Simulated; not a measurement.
Set up this calculation, as the native input.

```
Task                : electrostatic potential
Functional          : r2SCAN
Dispersion          : D3(BJ)-ATM
Potentials or basis : built-in PAW
Cutoff              : 500 eV (not typed: the program's choice for these potentials)
k mesh              : 7 × 7 × 7
Occupations         : methfessel-paxton, width 0.1 eV
Spin                : spin-orbit coupling, no magnetisation
```

CSO:

```
S O C
1.0
     3.29399    1.90179    2.02352
    -3.29399    1.90179    2.02352
     0.00000   -3.80357    2.02352
S O C
1 1 1
Direct
  0.54100 0.54100 0.54100
  0.99149 0.99149 0.99149
  0.79770 0.79770 0.79770
```

The cell comes from a database or a generator and needn't be the stable form of this composition.

The input as run:

input.yaml

```yaml
crystal:
  lattice:
    - [3.2939890256, 1.9017854506, 2.0235195782]
    - [-3.2939890256, 1.9017854506, 2.0235195782]
    - [0.0, -3.8035709013, 2.0235195782]
  atoms:
    - { symbol: S, position: [0.541004, 0.541004, 0.541004] }
    - { symbol: O, position: [0.991493, 0.991493, 0.991493] }
    - { symbol: C, position: [0.797703, 0.797703, 0.797703] }
hamiltonian:
  xc: r2scan
  pseudopotentials: { kind: paw_fr }
  dispersion: d3bjatm
kpoints:
  mp_grid: { grid: [7, 7, 7] }
scf:
  occupations: { method: methfessel_paxton, width: 0.1 }
output:
  forces: true
  stress: true
  eigenvalues: true
  write_density: true
  write_potential: true
  elf: true
  volumetric_format: npy
magnetization:
  noncollinear: true
  spin_orbit: true
```

Potentials or basis: built-in PAW.

Command:

```bash
$ dft run input.yaml --threads 2 --pin off --max-ram 5120MiB --backend cpu --events-out ev --progress --plain --runs-dir out
```

Results of the run:

```json
{"Pressure": "-2.0 GPa", "Largest force": "1.586 eV/Å", "Band gap on the k mesh": "5.37 eV, indirect (least direct gap 5.48 eV)"}
```

Caveat: odd divisions of the mesh miss points on the zone boundary, where band edges often lie, so the gap on the mesh can be too wide; the PAW data sets come from PBE, with cores solved anew for the run's functional, which leaves a small shift of forces and pressure; forces of over 1 eV/Å show positions far from the minimum, so gaps and moduli don't describe the material at rest.

Run time: 11 s on 2 threads of AMD EPYC 9R45 96-Core Processor (Zen 5), on a shared host, peak memory 0.75 GiB.
